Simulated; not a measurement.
input.yaml

```yaml
crystal:
  lattice:
    - [-1.3123121955, 1.8367768204, 4.0133216262]
    - [1.3123121955, -1.8367768204, 4.0133216262]
    - [1.3123121955, 1.8367768204, -4.0133216262]
  atoms:
    - { symbol: V, position: [0.0, 0.0, 0.0] }
    - { symbol: Pt, position: [0.3387134104, 0.3387134104, 0.0] }
    - { symbol: Pt, position: [0.6612865896, 0.6612865896, 0.0] }
basis:
  ecutwfc: 420
kpoints:
  mp_grid: { grid: [18, 18, 18] }
hamiltonian:
  xc: pbesol
scf:
  occupations: { method: gaussian, width: 0.1 }
output:
  forces: true
  stress: true
  eigenvalues: true
relax:
  adjacent_minimum: "off"
  f_tol: 0.01
  max_steps: 30
  cell: { stress_tol: 0.1, fix: [volume] }
```

Launched with
```bash
dft run input.yaml --threads 1 --pin off --max-ram 2560MiB --backend cpu --events-out ev --progress --plain --runs-dir out
```

All numbers below come from DFT PBEsol, scalar-relativistic, plane waves, PAW.

Part of what the program printed, abridged (iterations and final results):

```
SCF iter   1: F=—  HF=-27654.297888 eV  |F-HF|=—  |Δ(HF+E_count)|=         —  Δρ=8.52e-3  dr2=1.87e-2  ethr=1.77e-3  ⟨swp⟩=4.8  Hψ=87809  notcnv=0
SCF iter   2: F=—  HF=-27654.296907 eV  |F-HF|=—  |Δ(HF+E_count)|=   9.81e-4  Δρ=4.29e-3  dr2=5.24e-3  ethr=3.82e-5  ⟨swp⟩=2.0  Hψ=42114  notcnv=0  defer=6
SCF iter   3: F=—  HF=-27654.295950 eV  |F-HF|=—  |Δ(HF+E_count)|=   9.57e-4  Δρ=4.55e-4  dr2=7.67e-5  ethr=1.07e-5  ⟨swp⟩=2.5  Hψ=40548  notcnv=0  defer=6
SCF iter   4: F=—  HF=-27654.295938 eV  |F-HF|=—  |Δ(HF+E_count)|=   1.18e-5  Δρ=1.13e-4  dr2=3.64e-6  ethr=1.57e-7  ⟨swp⟩=2.4  Hψ=39500  notcnv=0  defer=6
SCF iter   5: F=—  HF=-27654.295937 eV  |F-HF|=—  |Δ(HF+E_count)|=   6.30e-7  Δρ=2.53e-5  dr2=2.21e-7  ethr=7.42e-9  ⟨swp⟩=2.5  Hψ=35474  notcnv=0  defer=6
SCF iter   6: F=-27654.295937 eV  HF=-27654.295937 eV  |F-HF|=3.37e-8  |Δ(HF+E_count)|=   1.89e-8  Δρ=9.61e-6  dr2=4.35e-8  ethr=2.04e-10  ⟨swp⟩=6.2  Hψ=92176  notcnv=0
SCF 1 converged in 6 iterations: F = -27654.295937 eV  dr2 = 4.35e-8
relax step   1: F+E_penalty+E_count = -27654.29593701 eV  Δ(F+E_penalty+E_count) = +0.000e0 eV  max|allowed force component| = 3.586e-2 eV/Å  Δτ_max = 0.0000 Å  P = +33.069 GPa  Ω = 38.695 Å³  fix = [volume]  reactions: volume +33.069 GPa (6 SCF iters, dr2 threshold 1.00e-7 eV, accepted)
Initial density: handed on by an earlier stage of this run
Initial wavefunctions: those handed on with the density
SCF iter   1: F=—  HF=-27654.295992 eV  |F-HF|=—  |Δ(HF+E_count)|=         —  Δρ=3.33e-4  dr2=1.89e-5  ethr=3.95e-8  ⟨swp⟩=2.2  Hψ=110267  notcnv=0
SCF iter   2: F=—  HF=-27654.295983 eV  |F-HF|=—  |Δ(HF+E_count)|=   9.48e-6  Δρ=1.87e-4  dr2=6.40e-6  ethr=3.85e-8  ⟨swp⟩=1.0  Hψ=25950  notcnv=0
SCF iter   3: F=—  HF=-27654.295981 eV  |F-HF|=—  |Δ(HF+E_count)|=   1.38e-6  Δρ=1.69e-5  dr2=1.12e-7  ethr=1.31e-8  ⟨swp⟩=2.2  Hψ=36491  notcnv=0
SCF iter   4: F=-27654.295981 eV  HF=-27654.295981 eV  |F-HF|=3.23e-9  |Δ(HF+E_count)|=   1.84e-8  Δρ=4.54e-6  dr2=5.55e-9  ethr=2.29e-10  ⟨swp⟩=2.4  Hψ=38698  notcnv=0
SCF iter   5: F=-27654.295981 eV  HF=-27654.295981 eV  |F-HF|=2.04e-10  |Δ(HF+E_count)|=   1.19e-9  Δρ=6.72e-7  dr2=2.90e-10  ethr=1.13e-11  ⟨swp⟩=2.0  Hψ=36366  notcnv=0
SCF iter   6: F=-27654.295981 eV  HF=-27654.295981 eV  |F-HF|=0.00e0  |Δ(HF+E_count)|=  7.28e-11  Δρ=1.72e-7  dr2=1.48e-11  ethr=1.00e-12  ⟨swp⟩=1.0  Hψ=64992  notcnv=0
SCF 2 converged in 6 iterations: F = -27654.295981 eV  dr2 = 1.48e-11
relax step   2: F+E_penalty+E_count = -27654.29598124 eV  Δ(F+E_penalty+E_count) = -4.423e-5 eV  max|allowed force component| = 1.944e-2 eV/Å  Δτ_max = 0.0017 Å  P = +33.051 GPa  Ω = 38.695 Å³  energy of the carried Pulay correction = +1.255e-16 eV  fix = [volume]  reactions: volume +33.051 GPa (6 SCF iters, dr2 threshold 8.04e-8 eV, accepted)
SCF iter   1: F=—  HF=-27654.296007 eV  |F-HF|=—  |Δ(HF+E_count)|=         —  Δρ=9.73e-5  dr2=2.89e-6  ethr=9.32e-9  ⟨swp⟩=2.7  Hψ=111788  notcnv=0
SCF iter   2: F=—  HF=-27654.295999 eV  |F-HF|=—  |Δ(HF+E_count)|=   7.30e-6  Δρ=5.32e-5  dr2=9.08e-7  ethr=5.90e-9  ⟨swp⟩=1.0  Hψ=25950  notcnv=0
SCF iter   3: F=-27654.295999 eV  HF=-27654.295999 eV  |F-HF|=1.40e-8  |Δ(HF+E_count)|=   2.09e-7  Δρ=5.33e-6  dr2=1.81e-8  ethr=1.85e-9  ⟨swp⟩=2.0  Hψ=33726  notcnv=0
SCF iter   4: F=-27654.295999 eV  HF=-27654.295999 eV  |F-HF|=7.06e-10  |Δ(HF+E_count)|=   7.05e-9  Δρ=1.73e-6  dr2=1.13e-9  ethr=3.70e-11  ⟨swp⟩=2.0  Hψ=35843  notcnv=0
SCF iter   5: F=-27654.295999 eV  HF=-27654.295999 eV  |F-HF|=2.55e-11  |Δ(HF+E_count)|=  2.84e-10  Δρ=3.34e-7  dr2=4.63e-11  ethr=2.32e-12  ⟨swp⟩=2.0  Hψ=36595  notcnv=0
SCF iter   6: F=-27654.295999 eV  HF=-27654.295999 eV  |F-HF|=1.82e-11  |Δ(HF+E_count)|=  1.09e-11  Δρ=8.97e-8  dr2=4.11e-12  ethr=1.00e-12  ⟨swp⟩=1.0  Hψ=55362  notcnv=0
SCF 3 converged in 6 iterations: F = -27654.295999 eV  dr2 = 4.11e-12
relax step   3: F+E_penalty+E_count = -27654.29599923 eV  Δ(F+E_penalty+E_count) = -1.799e-5 eV  max|allowed force component| = 1.442e-3 eV/Å  Δτ_max = 0.0003 Å  P = +33.053 GPa  Ω = 38.695 Å³  energy of the carried Pulay correction = +6.065e-16 eV  fix = [volume]  reactions: volume +33.053 GPa (6 SCF iters, dr2 threshold 5.75e-8 eV, accepted)
Initial wavefunctions: pseudopotential atomic-orbital guess (no wavefunctions were taken with the density)
SCF iter   1: F=—  HF=-27654.296007 eV  |F-HF|=—  |Δ(HF+E_count)|=         —  Δρ=1.88e-6  dr2=2.64e-10  ethr=2.83e-8  ⟨swp⟩=3.1  Hψ=155601  notcnv=0
SCF iter   2: F=—  HF=-27654.295998 eV  |F-HF|=—  |Δ(HF+E_count)|=   8.40e-6  Δρ=8.86e-7  dr2=5.27e-11  ethr=1.00e-12  ⟨swp⟩=3.1  Hψ=60182  notcnv=0
SCF iter   3: F=-27654.295998 eV  HF=-27654.295998 eV  |F-HF|=7.28e-12  |Δ(HF+E_count)|=  2.91e-11  Δρ=3.73e-7  dr2=9.24e-12  ethr=1.00e-12  ⟨swp⟩=1.0  Hψ=25950  notcnv=0
SCF iter   4: F=-27654.295998 eV  HF=-27654.295998 eV  |F-HF|=7.28e-12  |Δ(HF+E_count)|=  2.18e-11  Δρ=4.18e-8  dr2=4.36e-13  ethr=1.00e-12  ⟨swp⟩=1.0  Hψ=25950  notcnv=0
SCF iter   5: F=-27654.295998 eV  HF=-27654.295998 eV  |F-HF|=7.28e-12  |Δ(HF+E_count)|=  1.46e-11  Δρ=1.05e-8  dr2=4.19e-14  ethr=1.00e-12  ⟨swp⟩=1.0  Hψ=25950  notcnv=0
SCF iter   6: F=-27654.295998 eV  HF=-27654.295998 eV  |F-HF|=3.64e-12  |Δ(HF+E_count)|=  1.09e-11  Δρ=2.55e-9  dr2=2.15e-15  ethr=1.00e-12  ⟨swp⟩=1.0  Hψ=25950  notcnv=0
SCF iter   7: F=-27654.295998 eV  HF=-27654.295998 eV  |F-HF|=3.64e-12  |Δ(HF+E_count)|=  1.82e-11  Δρ=6.57e-10  dr2=1.24e-16  ethr=1.00e-12  ⟨swp⟩=1.0  Hψ=55360  notcnv=0
SCF 4 converged in 7 iterations: F = -27654.295998 eV  dr2 = 1.24e-16
SCF converged after 7 iterations
Free energy (F): -27654.295998 eV
Harris-Foulkes:  -27654.295998 eV  (|F-HF|=3.64e-12)
Internal energy: -27654.287180 eV  (E = F + TS)
E sigma→0 (E₀):  -27654.291589 eV
Entropy (-TS):   -0.008818 eV (-2.939 meV/atom)
Fermi energy:    24.862740 eV
--- Per-component energies (eV) ---
  E_band       = -280.521046
  E_kinetic    = 1626.575245
  E_local      = -3481.042726  (includes V_loc(G=0)·N_el)
  E_nonlocal   = 358.676631
  E_hartree    = 1387.420119
  E_xc         = -657.129238
  E_vxc        = -778.894961  (∫ρ·V_xc dr)
  E_paw        = -19719.437230  (= ΣΔE_a)
  E_vpaw       = -780.676107  (= ΣTr[D̂ρ^β])
  E_aug_tail   = 0.000635  (compensation charges beyond the density's cutoff)
  E_ewald      = -7170.074257
  E_core_change = 0.723641  (= ΣΔE_core)
  E_smearing   = -0.008818  (= −TS)
--- Forces (eV/Å), atoms counted from 1 ---
  atom   1  V      0.00000000     0.00000000     0.00000000
  atom   2  Pt     0.00000000     0.00000000    -0.00144553
  atom   3  Pt     0.00000000     0.00000000     0.00144553
--- Stress (GPa, compression-positive) ---
       33.030330       0.000000       0.000000
        0.000000      33.055188       0.000000
        0.000000       0.000000      33.074770
  P = ⅓ Tr σ = 33.0534 GPa (330.534 kbar)
--- Band table (eV; the first three rows and the last of 865) ---
  k-point 0: bands = ["-74.2819", "-74.2279", "-39.3604", "-28.6648", "-28.6382", "-28.3453", "-28.3268", "-28.2436", "-28.2205", "-13.3848", "-13.3464", "-12.9556", "14.1500", "17.5661", "18.9310", "18.9722", "19.9477", "20.1424", "20.7049", "21.1392", "22.6001", "22.7768", "23.0592", "23.7457", "24.0086", "24.8853", "26.0224", "26.7455", "30.2737", "30.5074"]
  k-point 1: bands = ["-74.2806", "-74.2278", "-39.3581", "-28.6642", "-28.6342", "-28.3464", "-28.3423", "-28.2392", "-28.2356", "-13.3825", "-13.3455", "-12.9733", "14.2932", "17.6776", "18.9567", "19.0319", "19.8640", "20.1404", "20.5354", "21.1927", "22.5079", "22.6608", "23.1848", "23.2081", "24.5744", "24.9062", "26.0036", "26.7919", "30.4696", "30.6185"]
  k-point 2: bands = ["-74.2767", "-74.2273", "-39.3517", "-28.6625", "-28.6226", "-28.3821", "-28.3513", "-28.2775", "-28.2313", "-13.3759", "-13.3427", "-13.0239", "14.7078", "17.9979", "19.0278", "19.1669", "19.5936", "20.1052", "20.3163", "21.1814", "22.1821", "22.3737", "22.9965", "23.4471", "24.9577", "25.0208", "25.9872", "26.8546", "30.9538", "31.0262"]
  k-point 864: bands = ["-74.2671", "-74.2428", "-39.3620", "-28.6682", "-28.5007", "-28.4051", "-28.3498", "-28.3145", "-28.1973", "-13.3953", "-13.3437", "-12.9546", "16.1033", "16.7542", "17.3267", "18.3718", "18.9957", "20.3173", "21.5425", "21.6731", "21.6921", "23.0212", "23.5118", "23.8417", "24.5646", "26.5522", "26.7072", "26.8476", "27.1855", "27.3566"]
--- Relaxed structure (3 steps of the walk, 3 accepted, 1 SCFs on fresh bases) ---
  F+E_penalty+E_count = -27654.29599835 eV   max|allowed force component| = 1.446e-3 eV/Å   (the final SCF, on the basis selected at the relaxed cell)
  cell:  # Å, volume = 38.6952 Å³
    - [-1.31256436, 1.83774606, 4.01043432]
    - [1.31256436, -1.83774606, 4.01043432]
    - [1.31256436, 1.83774606, -4.01043432]
  atoms:
    - { symbol: V, position: [0.0, 0.0, 0.0] }
    - { symbol: Pt, position: [0.33853966, 0.33853966, 0.0] }
    - { symbol: Pt, position: [0.66146033, 0.66146033, 0.0] }
```

The relaxation met its thresholds.

It took 2.5 min on 1 thread of Arm Neoverse V2, on a shared host, peak memory 0.97 GiB.

Spin–orbit coupling is left out, which can shift energies with elements as heavy as these.